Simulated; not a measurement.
This run on YC2 needs a look.

Contents of input.yaml:

```yaml
crystal:
  lattice:
    - [-1.83855, 1.83855, 3.0941]
    - [1.83855, -1.83855, 3.0941]
    - [1.83855, 1.83855, -3.0941]
  atoms:
    - { symbol: "Y", position: [0.0, 0.0, 0.0], spin: 2.0 }
    - { symbol: C, position: [0.6049, 0.6049, 0.0] }
    - { symbol: C, position: [0.3951, 0.3951, 0.0] }
hamiltonian:
  xc: r2scan
  pseudopotentials: { kind: paw }
kpoints:
  mp_grid: { grid: [10, 10, 10] }
  band_path:
    path:
      - [[0.0, 0.0, 0.0], [0.0, 0.0, 0.5], [-0.1765436914, 0.1765436914, 0.5], [-0.3382718457, 0.3382718457, 0.3382718457], [0.0, 0.0, 0.0], [0.5, 0.5, -0.5], [0.3382718457, 0.6617281543, -0.3382718457], [0.0, 0.5, 0.0], [0.25, 0.25, 0.25], [0.5, 0.5, -0.1765436914], [0.5, 0.5, -0.5]]
      - [[0.0, 0.0, 0.5], [0.25, 0.25, 0.25]]
    npoints: 14
scf:
  occupations: { method: fermi_dirac, width: 0.05 }
  n_extra_bands: 7
  max_iter: 60
output:
  forces: true
  stress: true
  eigenvalues: true
  fatbands: true
```

Potentials or basis: built-in PAW.

Run with:

```bash
$ dft run input.yaml --threads 2 --pin off --max-ram 5632MiB --backend cpu --events-out ev --progress --plain --runs-dir out
```

Output:

```text
Error: inconsistent input (magnetization.spin_polarized): false but per-atom `spin:`, `per_species`, `initial_magnetization`, `magnetic_field`, or `spin_locking` is set
```

Question: Diagnose the run.

Answer: The input was rejected before any iteration. The input holds a flaw that was put in on purpose: a moment without spin polarisation (magnetization = left out; crystal.atoms[0].spin = 2).

A sound run on the same cell differs in these lines of the main input:
```diff
@@ -7 +7 @@
-    - { symbol: "Y", position: [0.0, 0.0, 0.0], spin: 2.0 }
+    - { symbol: "Y", position: [0.0, 0.0, 0.0] }
@@ -23 +22,0 @@
-  max_iter: 60
```
